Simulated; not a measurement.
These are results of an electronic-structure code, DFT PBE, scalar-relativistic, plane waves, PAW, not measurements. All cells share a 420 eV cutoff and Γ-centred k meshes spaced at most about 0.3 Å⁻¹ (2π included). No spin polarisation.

These are static total energies at zero pressure.

Two forms of Si3N4 were relaxed alike.

A. Space group Fd-3m (No. 227), cubic, a = 7.789 Å. Around Si on a site of symmetry -43m lie 4 N at 1.79 Å; around Si on a site of symmetry -3m lie 6 N at 1.89 Å; N is surrounded by 4 Si at 1.79–1.89 Å.

B. Space group I-43d (No. 220), cubic, a = 6.490 Å. Si is surrounded by 4 N at 1.76 Å; N is surrounded by 3 Si at 1.76 Å.

Task: Which is lower in energy, and by how much?

Result: B is lower, by 44 meV/atom. A has space group Fd-3m (No. 227), 8.4 Å³/atom and a gap of 3.34 eV on its mesh; B has space group I-43d (No. 220), 9.8 Å³/atom and a gap of 4.11 eV. Counting N atoms around Si (those within 1.25 times the shortest such distance or 1.15 times the sum of covalent radii; a slash parts the counts of unlike sites), A has Si 4/6 and B has Si 4. The lower one is the more open, so pressure narrows the difference. Origin: A, reached from a cell from COD that may be a prediction, among other starts; B, reached from a cell as deposited in COD. The lowest form computed isn't among them: it has space group P6_3/m (No. 176), 10.6 Å³/atom, is reached from a measured cell (COD) and lies 99 meV/atom below the best shown.

Kohn–Sham gaps at this level usually fall short of measured ones. Some types were kept out of the candidates beforehand, so the set may lack a known form.
